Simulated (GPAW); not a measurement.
# LaSb (Fm-3m) in GPAW: reference runs

Reference runs on LaSb: the cell as given and a disturbed copy.

Program: GPAW 26.7.0. These are calculated values, not measurements. Logs are shortened: lines on timing, memory, paths and dates and some standing lists are left out, and cuts for length are marked. The log counts tension as positive stress, the text compression.

## Step 1: Starting point

It takes space group Fm-3m (No. 225, cubic). Conventional cell: a = 6.490 Å, b = 6.490 Å, c = 6.490 Å, α = 90.00°, β = 90.00°, γ = 90.00°. La (site symmetry m-3m) is surrounded by 6 Sb at 3.25 Å. Sb (site symmetry m-3m) is surrounded by 6 La at 3.25 Å.

## Step 2: Single point, PBE

run.py reads:

```python
from ase import Atoms
from ase.dft.bandgap import bandgap
from ase.io import write
from ase.units import GPa
from gpaw import GPAW, PW

atoms = Atoms(['La', 'Sb'],
              cell=[[0.0, 3.245, 3.245],
                    [3.245, 0.0, 3.245],
                    [3.245, 3.245, 0.0]],
              scaled_positions=[[0.0, 0.0, 0.0],
                                [0.5, 0.5, 0.5]],
              pbc=True)

calc = GPAW(mode=PW(800),
            xc='PBE',
            kpts={'size': (7, 7, 7), 'gamma': True},
            occupations={'name': 'fermi-dirac', 'width': 0.05},
            nbands=27,
            convergence={'density': 1e-05, 'energy': 1e-05},
            maxiter=150,
            txt='gpaw.txt')
atoms.calc = calc
energy = atoms.get_potential_energy()
forces = atoms.get_forces()
stress = atoms.get_stress()
calc.write('gs.gpw')
write('result.traj', atoms)
print(f'Energy: {energy:.6f} eV')
print('Forces (eV/A):')
print(forces.round(4))
print('Stress (GPa):', (stress / GPa).round(3))
print('Fermi level:', round(calc.get_fermi_level(), 4), 'eV')
print(f'Gap: {bandgap(calc)[0]:.4f} eV, direct: {bandgap(calc, direct=True)[0]:.4f} eV')
```

Potentials or basis: GPAW PAW data sets (gpaw-data 1.2.1), pw.

The run is started by

```bash
> OMP_NUM_THREADS=1 python run.py
```

gpaw.txt:

```text
__  _  _
 | _ |_)|_||  |
 |__||  | ||/\| - 26.7.0

Input parameters:
  mode=PW(ecut=800.0),
  convergence={'density': 1e-05, 'energy': 1e-05},
  kpts=MonkhorstPack(size=(7, 7, 7), gamma=True),
  maxiter=150,
  nbands=27,
  occupations=Occupations(name='fermi-dirac', width=0.05),
  xc=XC(name='PBE')

Diagonalizing LCAO Hamiltonian
Converting LCAO to pw mode

                 Sb

       La

Atoms  # Å, Bohr magnetons
|   | symbol |        x |        y |        z |    initial magnetic moments |
|---|--------|----------|----------|----------|-----------------------------|
| 0 |     La | 0.000000 | 0.000000 | 0.000000 | ( 0.0000,  0.0000,  0.0000) |
| 1 |     Sb | 3.245000 | 3.245000 | 3.245000 | ( 0.0000,  0.0000,  0.0000) |

Unit cell  # Å
| periodic |        x |        y |        z |  lengths |    angles |
|----------|----------|----------|----------|----------|-----------|
|      yes | 0.000000 | 3.245000 | 3.245000 | 4.589123 | 60.000000 |
|      yes | 3.245000 | 0.000000 | 3.245000 | 4.589123 | 60.000000 |
|      yes | 3.245000 | 3.245000 | 0.000000 | 4.589123 | 60.000000 |

Number of symmetries: 48
Symmetry operations  # r_c * U_cc + t_c -> r_c
|    | kind |            matrix            |
|----|------|------------------------------|
|  0 |  σ   |  1, 0, 0,  1, 0,-1,  1,-1, 0 |
|  1 |  C2  |  1, 0, 0,  1,-1, 0,  1, 0,-1 |
|  2 |  E   |  1, 0, 0,  0, 1, 0,  0, 0, 1 |
|  3 |  σ   |  1, 0, 0,  0, 0, 1,  0, 1, 0 |
|  4 |  C4  |  1, 0,-1,  1, 0, 0,  1,-1, 0 |
|  5 |  S6  |  1, 0,-1,  1,-1, 0,  1, 0, 0 |
|  6 |  σ   |  1, 0,-1,  0, 1,-1,  0, 0,-1 |
|  7 |  C3  |  1, 0,-1,  0, 0,-1,  0, 1,-1 |
|  8 |  S6  |  1,-1, 0,  1, 0, 0,  1, 0,-1 |
|  9 |  C4  |  1,-1, 0,  1, 0,-1,  1, 0, 0 |
| 10 |  C3  |  1,-1, 0,  0,-1, 1,  0,-1, 0 |
| 11 |  σ   |  1,-1, 0,  0,-1, 0,  0,-1, 1 |
| 12 |  σ   |  0, 1, 0,  1, 0, 0,  0, 0, 1 |
| 13 |  C4  |  0, 1, 0,  0, 1,-1, -1, 1, 0 |
| 14 |  C3  |  0, 1, 0,  0, 0, 1,  1, 0, 0 |
| 15 |  S6  |  0, 1, 0, -1, 1, 0,  0, 1,-1 |
| 16 |  C2  |  0, 1,-1,  1, 0,-1,  0, 0,-1 |
| 17 |  σ   |  0, 1,-1,  0, 1, 0, -1, 1, 0 |
| 18 |  S4  |  0, 1,-1,  0, 0,-1,  1, 0,-1 |
| 19 |  C4  |  0, 1,-1, -1, 1, 0,  0, 1, 0 |
| 20 |  C3  |  0, 0, 1,  1, 0, 0,  0, 1, 0 |
| 21 |  σ   |  0, 0, 1,  0, 1, 0,  1, 0, 0 |
| 22 |  S6  |  0, 0, 1,  0,-1, 1, -1, 0, 1 |
| 23 |  C4  |  0, 0, 1, -1, 0, 1,  0,-1, 1 |
| 24 |  S4  |  0, 0,-1,  1, 0,-1,  0, 1,-1 |
| 25 |  C3  |  0, 0,-1,  0, 1,-1,  1, 0,-1 |
| 26 |  C2  |  0, 0,-1,  0,-1, 0, -1, 0, 0 |
| 27 |  S6  |  0, 0,-1, -1, 0, 0,  0,-1, 0 |
| 28 |  S4  |  0,-1, 1,  1,-1, 0,  0,-1, 0 |
| 29 |  C4  |  0,-1, 1,  0, 0, 1, -1, 0, 1 |
| 30 |  C2  |  0,-1, 1,  0,-1, 0,  1,-1, 0 |
| 31 |  σ   |  0,-1, 1, -1, 0, 1,  0, 0, 1 |
| 32 |  C3  |  0,-1, 0,  1,-1, 0,  0,-1, 1 |
| 33 |  S6  |  0,-1, 0,  0, 0,-1, -1, 0, 0 |
| 34 |  S4  |  0,-1, 0,  0,-1, 1,  1,-1, 0 |
| 35 |  C2  |  0,-1, 0, -1, 0, 0,  0, 0,-1 |
| 36 |  C2  | -1, 1, 0,  0, 1, 0,  0, 1,-1 |
| 37 |  S6  | -1, 1, 0,  0, 1,-1,  0, 1, 0 |
| 38 |  S4  | -1, 1, 0, -1, 0, 1, -1, 0, 0 |
| 39 |  C3  | -1, 1, 0, -1, 0, 0, -1, 0, 1 |
| 40 |  S6  | -1, 0, 1,  0, 0, 1,  0,-1, 1 |
| 41 |  C2  | -1, 0, 1,  0,-1, 1,  0, 0, 1 |
| 42 |  C3  | -1, 0, 1, -1, 1, 0, -1, 0, 0 |
| 43 |  S4  | -1, 0, 1, -1, 0, 0, -1, 1, 0 |
| 44 |  C2  | -1, 0, 0,  0, 0,-1,  0,-1, 0 |
| 45 |  i   | -1, 0, 0,  0,-1, 0,  0, 0,-1 |
| 46 |  σ   | -1, 0, 0, -1, 1, 0, -1, 0, 1 |
| 47 |  C2  | -1, 0, 0, -1, 0, 1, -1, 1, 0 |

BZ-sampling:
  Number of BZ points: 343
  Number of IBZ points: 20

  Monkhorst-Pack size: [7, 7, 7]
  Monkhorst-Pack shift: [0, 0, 0]

K-points  # in reciprocal-cell coordinates
|     |                                coordinates |     weight |
|-----|--------------------------------------------|------------|
|   0 | (  0.00000000,   0.00000000,   0.00000000) | 0.00291545 |
|   1 | (  0.14285714,   0.14285714,   0.00000000) | 0.01749271 |
|   2 | (  0.14285714,   0.14285714,   0.14285714) | 0.02332362 |
|   3 | (  0.28571429,   0.14285714,   0.14285714) | 0.03498542 |
|   4 | (  0.28571429,   0.28571429,   0.00000000) | 0.01749271 |
|   5 | (  0.28571429,   0.28571429,   0.14285714) | 0.06997085 |
|   6 | (  0.28571429,   0.28571429,   0.28571429) | 0.02332362 |
|   7 | (  0.42857143,  -0.28571429,  -0.28571429) | 0.03498542 |
|   8 | (  0.42857143,   0.28571429,  -0.42857143) | 0.13994169 |
|   9 | (  0.42857143,   0.28571429,  -0.28571429) | 0.06997085 |
| ... |                                            |            |
|  19 | (  0.42857143,   0.42857143,   0.42857143) | 0.02332362 |

Plane wave coefficients: 3531
Cutoff: 800.0 eV

Spin-components: 1 (collinear spins)
Bands:           27
Projectors:      14
Spin-degeneracy: 2
Datatype:        complex128

Density:
  Valence electrons: 26.0
  Components: 1
  Grid points: [30 30 30]
  Charge: 0.0  # |e|

Potential:
  Grid points: [30 30 30]

species:
  La:
    name:    Lanthanum
    Z:       57.0
    valence: 11
    core:    46
    charge:  0.0  # [|e|]
    compensation charges:
      type: gauss
      rc: 0.35  # [Å]
      lmax: 2
    cutoffs:
      filter: 1.17  # [Å]
      core: 2.19  # [Å]
    projectors
    | kind |    occ | energy [eV] | rcut [Å] |
    |------|--------|-------------|----------|
    |   5s |  2.000 |     -38.923 |    1.164 |
    |   6s |  2.000 |      -3.679 |    1.164 |
    |   5p |  6.000 |     -22.400 |    1.164 |
    |   6p |  0.000 |      -1.352 |    1.164 |
    |   5d |  1.000 |      -3.090 |    1.164 |
    |   4f |  0.000 |      -4.340 |    1.164 |
    |    d |        |      24.122 |    1.164 |
    |    f |        |      22.872 |    1.164 |

    Using partial waves for La as LCAO basis

  Sb:
    name:    Antimony
    Z:       51.0
    valence: 15
    core:    36
    charge:  0.0  # [|e|]
    compensation charges:
      type: gauss
      rc: 0.36  # [Å]
      lmax: 2
    cutoffs:
      filter: 2.23  # [Å]
      core: 2.23  # [Å]
    projectors
    | kind |    occ | energy [eV] | rcut [Å] |
    |------|--------|-------------|----------|
    |   5s |  2.000 |     -12.815 |    1.154 |
    |   5p |  3.000 |      -4.830 |    1.233 |
    |   4d | 10.000 |     -33.514 |    1.196 |
    |    s |        |      14.396 |    1.154 |
    |    p |        |      22.381 |    1.233 |
    |    d |        |      -6.303 |    1.196 |

    Using partial waves for Sb as LCAO basis

Reference energy: -407394.680969  # eV

eigensolver:
  PPCG
  Converge bands: occupied
  niter=2

density mixing:
  MSR1-Mixer
  Pratt-step length: 0.05
  Maximum mixing coefficient: 0.75
  Old densities: 10
  SVD Regularization: 0.005
  Good broyden scale: 1.0
  Trust region scale: 1.0
  Backstep threshold: 4.0
  History deletion threshold: 6.0
  Fourier metric: weight=20.0, sigma=0.015

occupation numbers:
  Fermi-Dirac:
    width: 0.0500  # eV

poisson solver:
  ecut: 6400.0  # eV

xc functional:
  name: PBE with 2 nearest neighbor stencil

convergence criteria:
- Maximum integral of absolute [dens]ity change: 1e-05 electrons / valence electron
- Maximum [total energy] change in last 3 cyles: 1e-05 eV / valence electron
- Maximum integral of absolute [eigenst]ate change: 4e-08 eV^2 / valence electron
maximum number of iterations: 150

SCF iterations
|iter     | |      energy | eigst |  dens |
|---------|-|-------------|-------|-------|
|iter:   1| |  -11.811632 | +0.14 |       |
|iter:   2| |  -11.780955 | -2.54 | -1.31 |
|iter:   3| |  -11.687331 | -2.22 | -1.35 |
|iter:   4| |  -11.693211 | -3.26 | -1.96 |
|iter:   5| |  -11.694696 | -3.57 | -2.30 |
|iter:   6| |  -11.694778 | -4.92 | -3.00 |
|iter:   7| |  -11.694777c| -6.01 | -3.81 |
|iter:   8| |  -11.694777c| -7.27 | -4.46 |
|iter:   9| |  -11.694777c| -8.19c| -4.87 |
|iter:  10| |  -11.694777c| -8.91c| -5.93c|

Converged in 10 steps
Energy contributions relative to reference atoms: (reference = -407394.680969)

Energy contributions:
  Kinetic:          12.110749
  Coulomb:         -10.931459
  Zero:             -0.254218
  External:          0.000000
  Xc:              -12.618531
  Entropy:          -0.002635
  Spinorbit:         0.000000
  ----------------------------
  Free energy:     -11.696094
  Extrapolated:    -11.694777

dipole moment: (-41.530174, -41.530174, -41.530174)  # |e|*Ang

Fermi level: 7.492
Eigenvalues  # (at kpt = [0.000, 0.000, 0.000])
| band index |      eig [eV] | occ [0-2] |
|------------|---------------|-----------|
|          0 |       -24.983 |     2.000 |
|        ... |               |           |
|          2 |       -20.108 |     2.000 |
|          3 |       -20.087 |     2.000 |
|          4 |       -20.087 |     2.000 |
|          5 |       -20.087 |     2.000 |
|          6 |        -8.596 |     2.000 |
|          7 |        -8.596 |     2.000 |
|          8 |        -8.596 |     2.000 |
|          9 |        -1.378 |     2.000 |
|         10 |         7.768 |     0.008 |
|         11 |         7.768 |     0.008 |
|         12 |         7.768 |     0.008 |
|         13 |         8.839 |     0.000 |
|         14 |         8.839 |     0.000 |
|         15 |         8.839 |     0.000 |
|         16 |         9.529 |     0.000 |
|         17 |         9.529 |     0.000 |
|        ... |               |           |
|         26 |        14.603 |     0.000 |

No gap
No difference between direct/indirect transitions

Forces  # eV/Ang
|        x |        y |        z |
|----------|----------|----------|
| -0.00000 |  0.00000 |  0.00000 |  # La   0
|  0.00000 | -0.00000 | -0.00000 |  # Sb   1

Stress tensor  # eV/Ang^3
|         x |         y |         z |
|-----------|-----------|-----------|
| -0.009081 | -0.000000 | -0.000000 |
| -0.000000 | -0.009081 |  0.000000 |
| -0.000000 |  0.000000 | -0.009081 |

# Writing to gs.gpw (mode='')
```

Run time: 31 s. Hardware: 1 thread of Intel Xeon 6975P-C (Granite Rapids), shared host; peak memory 0.24 GiB.

What came out:

```
Free energy            : -11.6961 eV
Pressure               : 1.5 GPa
Band gap on the k mesh : none (metal or under the smearing width)
```

Caveat: one-centre terms of the f shell are cut off. The run has no spin-orbit coupling, so splittings on La, Sb are missing.

## Step 3: Single point, PBE (atoms moved at random, drawn with an rms of 0.05 Å)

Changes to run.py since step 2:

```diff
@@ -1,4 +1,3 @@
-from ase import Atoms
 from ase.dft.bandgap import bandgap
-from ase.io import write
+from ase.io import read, write
 from ase.units import GPa
@@ -6,9 +5,3 @@
 
-atoms = Atoms(['La', 'Sb'],
-              cell=[[0.0, 3.245, 3.245],
-                    [3.245, 0.0, 3.245],
-                    [3.245, 3.245, 0.0]],
-              scaled_positions=[[0.0, 0.0, 0.0],
-                                [0.5, 0.5, 0.5]],
-              pbc=True)
+atoms = read('POSCAR')
```

POSCAR reads:

```
LaSb
1.0
    0.0000000000      3.2450000000      3.2450000000
    3.2450000000      0.0000000000      3.2450000000
    3.2450000000      3.2450000000      0.0000000000
La Sb
1 1
Direct
   -0.0065360000     -0.0081520000      0.0162880000
    0.4939630000      0.4980670000      0.5022080000
```

Potentials or basis: GPAW PAW data sets (gpaw-data 1.2.1), pw.

The run is started by

```bash
> OMP_NUM_THREADS=1 python run.py
```

gpaw.txt:

```text
__  _  _
 | _ |_)|_||  |
 |__||  | ||/\| - 26.7.0

Input parameters:
  mode=PW(ecut=800.0),
  convergence={'density': 1e-05, 'energy': 1e-05},
  kpts=MonkhorstPack(size=(7, 7, 7), gamma=True),
  maxiter=150,
  nbands=27,
  occupations=Occupations(name='fermi-dirac', width=0.05),
  xc=XC(name='PBE')

Diagonalizing LCAO Hamiltonian
Converting LCAO to pw mode

                 Sb

       La

Atoms  # Å, Bohr magnetons
|   | symbol |        x |        y |         z |    initial magnetic moments |
|---|--------|----------|----------|-----------|-----------------------------|
| 0 |     La | 0.026401 | 0.031645 | -0.047663 | ( 0.0000,  0.0000,  0.0000) |
| 1 |     Sb | 3.245892 | 3.232575 |  3.219137 | ( 0.0000,  0.0000,  0.0000) |

Unit cell  # Å
| periodic |        x |        y |        z |  lengths |    angles |
|----------|----------|----------|----------|----------|-----------|
|      yes | 0.000000 | 3.245000 | 3.245000 | 4.589123 | 60.000000 |
|      yes | 3.245000 | 0.000000 | 3.245000 | 4.589123 | 60.000000 |
|      yes | 3.245000 | 3.245000 | 0.000000 | 4.589123 | 60.000000 |

Number of symmetries: 1
Symmetry operations  # r_c * U_cc + t_c -> r_c
|   | kind |            matrix            |
|---|------|------------------------------|
| 0 |  E   |  1, 0, 0,  0, 1, 0,  0, 0, 1 |

BZ-sampling:
  Number of BZ points: 343
  Number of IBZ points: 172

  Monkhorst-Pack size: [7, 7, 7]
  Monkhorst-Pack shift: [0, 0, 0]

K-points  # in reciprocal-cell coordinates
|     |                                coordinates |     weight |
|-----|--------------------------------------------|------------|
|   0 | (  0.00000000,   0.00000000,   0.00000000) | 0.00291545 |
|   1 | (  0.00000000,   0.00000000,   0.14285714) | 0.00583090 |
|   2 | (  0.00000000,   0.00000000,   0.28571429) | 0.00583090 |
|   3 | (  0.00000000,   0.00000000,   0.42857143) | 0.00583090 |
|   4 | (  0.00000000,   0.14285714,  -0.42857143) | 0.00583090 |
|   5 | (  0.00000000,   0.14285714,  -0.28571429) | 0.00583090 |
|   6 | (  0.00000000,   0.14285714,  -0.14285714) | 0.00583090 |
|   7 | (  0.00000000,   0.14285714,   0.00000000) | 0.00583090 |
|   8 | (  0.00000000,   0.14285714,   0.14285714) | 0.00583090 |
|   9 | (  0.00000000,   0.14285714,   0.28571429) | 0.00583090 |
| ... |                                            |            |
| 171 | (  0.42857143,   0.42857143,   0.42857143) | 0.00583090 |

Plane wave coefficients: 3531
Cutoff: 800.0 eV

Spin-components: 1 (collinear spins)
Bands:           27
Projectors:      14
Spin-degeneracy: 2
Datatype:        complex128

Density:
  Valence electrons: 26.0
  Components: 1
  Grid points: [30 30 30]
  Charge: 0.0  # |e|

Potential:
  Grid points: [30 30 30]

species:
  La:
    name:    Lanthanum
    Z:       57.0
    valence: 11
    core:    46
    charge:  0.0  # [|e|]
    compensation charges:
      type: gauss
      rc: 0.35  # [Å]
      lmax: 2
    cutoffs:
      filter: 1.17  # [Å]
      core: 2.19  # [Å]
    projectors
    | kind |    occ | energy [eV] | rcut [Å] |
    |------|--------|-------------|----------|
    |   5s |  2.000 |     -38.923 |    1.164 |
    |   6s |  2.000 |      -3.679 |    1.164 |
    |   5p |  6.000 |     -22.400 |    1.164 |
    |   6p |  0.000 |      -1.352 |    1.164 |
    |   5d |  1.000 |      -3.090 |    1.164 |
    |   4f |  0.000 |      -4.340 |    1.164 |
    |    d |        |      24.122 |    1.164 |
    |    f |        |      22.872 |    1.164 |

    Using partial waves for La as LCAO basis

  Sb:
    name:    Antimony
    Z:       51.0
    valence: 15
    core:    36
    charge:  0.0  # [|e|]
    compensation charges:
      type: gauss
      rc: 0.36  # [Å]
      lmax: 2
    cutoffs:
      filter: 2.23  # [Å]
      core: 2.23  # [Å]
    projectors
    | kind |    occ | energy [eV] | rcut [Å] |
    |------|--------|-------------|----------|
    |   5s |  2.000 |     -12.815 |    1.154 |
    |   5p |  3.000 |      -4.830 |    1.233 |
    |   4d | 10.000 |     -33.514 |    1.196 |
    |    s |        |      14.396 |    1.154 |
    |    p |        |      22.381 |    1.233 |
    |    d |        |      -6.303 |    1.196 |

    Using partial waves for Sb as LCAO basis

Reference energy: -407394.680969  # eV

eigensolver:
  PPCG
  Converge bands: occupied
  niter=2

density mixing:
  MSR1-Mixer
  Pratt-step length: 0.05
  Maximum mixing coefficient: 0.75
  Old densities: 10
  SVD Regularization: 0.005
  Good broyden scale: 1.0
  Trust region scale: 1.0
  Backstep threshold: 4.0
  History deletion threshold: 6.0
  Fourier metric: weight=20.0, sigma=0.015

occupation numbers:
  Fermi-Dirac:
    width: 0.0500  # eV

poisson solver:
  ecut: 6400.0  # eV

xc functional:
  name: PBE with 2 nearest neighbor stencil

convergence criteria:
- Maximum integral of absolute [dens]ity change: 1e-05 electrons / valence electron
- Maximum [total energy] change in last 3 cyles: 1e-05 eV / valence electron
- Maximum integral of absolute [eigenst]ate change: 4e-08 eV^2 / valence electron
maximum number of iterations: 150

SCF iterations
|iter     | |      energy | eigst |  dens |
|---------|-|-------------|-------|-------|
|iter:   1| |  -11.806722 | +0.15 |       |
|iter:   2| |  -11.775971 | -2.54 | -1.31 |
|iter:   3| |  -11.681751 | -2.21 | -1.35 |
|iter:   4| |  -11.687567 | -3.25 | -1.96 |
|iter:   5| |  -11.689023 | -3.58 | -2.30 |
|iter:   6| |  -11.689112 | -4.91 | -3.00 |
|iter:   7| |  -11.689111c| -5.98 | -3.80 |
|iter:   8| |  -11.689112c| -7.27 | -4.44 |
|iter:   9| |  -11.689112c| -8.24c| -4.87 |
|iter:  10| |  -11.689112c| -8.95c| -5.84c|

Converged in 10 steps
Energy contributions relative to reference atoms: (reference = -407394.680969)

Energy contributions:
  Kinetic:          12.195263
  Coulomb:         -10.995329
  Zero:             -0.254987
  External:          0.000000
  Xc:              -12.632749
  Entropy:          -0.002619
  Spinorbit:         0.000000
  ----------------------------
  Free energy:     -11.690421
  Extrapolated:    -11.689112

dipole moment: (0.788831, 0.936321, 40.085795)  # |e|*Ang

Fermi level: 7.507
Eigenvalues  # (at kpt = [0.000, 0.000, 0.000])
| band index |      eig [eV] | occ [0-2] |
|------------|---------------|-----------|
|          0 |       -24.982 |     2.000 |
|        ... |               |           |
|          2 |       -20.108 |     2.000 |
|          3 |       -20.087 |     2.000 |
|          4 |       -20.086 |     2.000 |
|          5 |       -20.086 |     2.000 |
|          6 |        -8.596 |     2.000 |
|          7 |        -8.595 |     2.000 |
|          8 |        -8.595 |     2.000 |
|          9 |        -1.377 |     2.000 |
|         10 |         7.751 |     0.015 |
|         11 |         7.756 |     0.014 |
|         12 |         7.757 |     0.013 |
|         13 |         8.840 |     0.000 |
|         14 |         8.846 |     0.000 |
|         15 |         8.854 |     0.000 |
|         16 |         9.531 |     0.000 |
|         17 |         9.534 |     0.000 |
|        ... |               |           |
|         26 |        14.601 |     0.000 |

No gap
No difference between direct/indirect transitions

Forces  # eV/Ang
|        x |        y |        z |
|----------|----------|----------|
| -0.09369 | -0.16162 |  0.08009 |  # La   0
|  0.09370 |  0.16163 | -0.08009 |  # Sb   1

Stress tensor  # eV/Ang^3
|         x |         y |         z |
|-----------|-----------|-----------|
| -0.009238 |  0.000184 | -0.000089 |
|  0.000184 | -0.009729 | -0.000157 |
| -0.000089 | -0.000157 | -0.009173 |

# Writing to gs.gpw (mode='')
```

Run time: 3.5 min. Hardware: 1 thread of Intel Xeon 6975P-C (Granite Rapids), shared host; peak memory 0.61 GiB.

Results:

```yaml
Free_energy: -11.6904 eV
Pressure: 1.5 GPa
Largest_force: 0.203 eV/Å
Band_gap_on_the_k_mesh: none (metal or under the smearing width)
```

Forces in eV/Å, atoms in the order of the input:
```
La  -0.094 -0.162  0.080
Sb   0.094  0.162 -0.080
```

Caveat: one-centre terms of the f shell are cut off.
